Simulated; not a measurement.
Here is a calculation.

input.yaml

```yaml
crystal:
  lattice:
    - [4.9149661767, 0.0, 0.0]
    - [-2.4574830884, 4.2564855678, 0.0]
    - [0.0, 0.0, 5.43130114]
  atoms:
    - { symbol: Si, position: [0.46891141, 0.0, 0.3333333333] }
    - { symbol: Si, position: [0.0, 0.46891141, 0.6666666667] }
    - { symbol: Si, position: [0.53108859, 0.53108859, 0.0] }
    - { symbol: O, position: [0.85582882, 0.58660571, 0.8817756867] }
    - { symbol: O, position: [0.73077689, 0.14417118, 0.5484423533] }
    - { symbol: O, position: [0.41339429, 0.26922311, 0.21510902] }
    - { symbol: O, position: [0.14417118, 0.73077689, 0.4515576467] }
    - { symbol: O, position: [0.58660571, 0.85582882, 0.1182243133] }
    - { symbol: O, position: [0.26922311, 0.41339429, 0.78489098] }
hamiltonian:
  xc: pbe
  pseudopotentials: { kind: paw }
kpoints:
  mp_grid: { grid: [6, 6, 5] }
scf:
  occupations: { method: fermi_dirac, width: 0.05 }
basis:
  ecutwfc: "350 eV"
output:
  forces: true
  stress: true
  eigenvalues: true
```

Potentials or basis: built-in PAW.

Command:

```bash
$ dft run input.yaml --threads 4 --pin off --max-ram 11264MiB --backend cpu --events-out ev --progress --plain --runs-dir out
```

(1) Estimate the largest force.

(2) Predict the pressure.

(3) Predict the band gap on the k mesh.

Answers

(1) 0.280 eV/Å.

(2) 5.4 GPa.

(3) 5.93 eV, indirect (least direct gap 6.23 eV).

Caveat: odd divisions of the mesh miss points on the zone boundary, where band edges often lie, so the gap on the mesh can be too wide; the pressure holds a Pulay correction of +6.4 GPa for the finite cutoff; the cutoff lies under the one recommended for these potentials.

Timing: a run of the PBE single point behind this (9 atoms in its input) needed 2.2 s of wall time on 4 threads of Arm Neoverse V1, with a peak memory of 0.35 GiB. The host was shared, and the program was a development build.
